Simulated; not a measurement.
Relax this structure to zero stress and force, keeping its symmetry:

```
In Ag S
1.0
     1.91625    1.10635    6.43886
    -1.91625    1.10635    6.43886
     0.00000   -2.21269    6.43886
In Ag S
1 1 2
Direct
  0.00000 0.00000 0.00000
  0.50000 0.50000 0.50000
  0.74476 0.74476 0.74476
  0.25524 0.25524 0.25524
```

Method: DFT PBE, scalar-relativistic, plane waves, PAW.

Cutoff 420 eV; k points 12×12×12 on the computed 4-atom cell (Γ-centred); Gaussian smearing, width 0.01 eV; no spin polarisation.

Q: What does it relax to?

A: The volume drops by 0.11 Å³/atom to 20.37 Å³/atom, and the energy falls by 0.2 meV/atom. Final structure:
```
In Ag S
1.0
     1.91019    1.10285    6.44478
    -1.91019    1.10285    6.44478
     0.00000   -2.20570    6.44478
In Ag S
1 1 2
Direct
  0.00000 0.00000 0.00000
  0.50000 0.50000 0.50000
  0.74495 0.74495 0.74495
  0.25505 0.25505 0.25505
```

Course of the relaxation (steps run on the plane waves of an earlier cell, and the basis is chosen afresh near the end, so energy and pressure can step there; trial steps that raised the energy were taken back; energies are free energies):

| step | E − E_final (meV/atom) | largest force component (eV/Å) | P (GPa) | V (Å³/atom) |
| --- | --- | --- | --- | --- |
| 1 | 0.2 | 0.022 | -0.34 | 20.48 |
| 2 | 0.0 | 0.024 | 0.14 | 20.31 |
| 3 | 0.0 | 0.002 | 0.01 | 20.37 |
| 4 | 0.0 | 0.002 | 0.01 | 20.37 |

The PBE cell relaxation behind this (4 atoms in its input) took 47 s (wall time) on one thread (processor not recorded). The command was `dft run input.yaml --threads 1 --pin off --max-ram 2560MiB --backend cpu --events-out ev --progress --plain --runs-dir out`. The program was a development build.
